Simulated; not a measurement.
# Calculated gradients around a point defect for Li2Se with an Li vacancy

Defect: an Li vacancy, cell charge -1, 23 atoms; a supercell of Li2Se (antifluorite type, Fm-3m) built from a computed structure from the Materials Project (it need not be an observed phase), with the ions relaxed around the defect (PBE).

Space group F-43m (No. 216); a = 11.9042 Å.

| site | Wyckoff | site symmetry | x | y | z |
| --- | --- | --- | --- | --- | --- |
| Li1 | 24f | 2.mm | 0.0000 | 0.7454 | 0.0000 |
| Li7 | 4c | -43m | 0.2500 | 0.2500 | 0.2500 |
| Li8 | 4a | -43m | 0.5000 | 0.0000 | 0.5000 |
| Li9 | 24g | 2.mm | 0.7500 | 0.9887 | 0.7500 |
| Li15 | 4b | -43m | 0.0000 | 0.5000 | 0.0000 |
| Se16 | 16e | .3m | 0.3749 | 0.1251 | 0.3749 |
| Se19 | 16e | .3m | 0.8776 | 0.8776 | 0.6224 |

One atom of each set is listed; the run and its k-mesh use a cell of 23 atoms with edges of 8.42, 8.42, 8.42 Å.

The vacancy sits at fractional position (0.7500, 0.7500, 0.7500).

All values are calculated (DFT, PBE, plane waves and PAW, scalar-relativistic, 420 eV cutoff, Γ-centred 3×3×3 k-points, Fermi–Dirac smearing 0.01 eV, cell charge -1), not measured.

Conventions: |V_zz| ≥ |V_yy| ≥ |V_xx|, η = (V_xx − V_yy)/V_zz, C_Q = eQV_zz/h.

Moments used: Q(7Li) = -40.10 mb. A dash for C_Q marks nuclei without such a moment.

Task: List the sites by distance from the defect with their parameters.

Result: The run is not spin-polarised.

```csv
site,atoms alike,distance (Å),to the next image (Å),V_zz (10²¹ V/m²),η,C_Q (MHz)
Se19,4,2.63,6.45,-4.84,0.00,–
Li9,6,2.84,6.72,0.054,0.51,-0.053
Li1,6,4.21,4.21,0.034,0.04,-0.033
Se16,4,4.94,4.94,-0.77,0.00,–
Li8,1,5.15,5.15,0.00,–,0
Li15,1,5.15,5.15,0.00,–,0
Li7,1,5.95,5.95,0.00,–,0
```

In the pure host every site is cubic and has no gradient, so all of these come from the defect and its images; values under about 0.05 can also be noise of the relaxation.

The defect repeats with the cell of 23 atoms, so it feels its images. Li1, Se16, Li8, Li15 and Li7 lie about as near to a second image as to the first, so V_zz and η there (zeros too) aren't those beside a lone defect. A uniform background compensates the cell's charge. With these PAW files V_zz is typically within 2 to 3 % of all-electron values, but misses above 10 % occur on Li.

Timing: a run of the calculation behind this (23 atoms in its input) took 51 s on one thread of Arm Neoverse V2. Launch command: `dft run input.yaml --threads 1 --pin off --max-ram 2560MiB --backend cpu --events-out ev --progress --plain --runs-dir out`. The machine was shared, and the program was a development build.
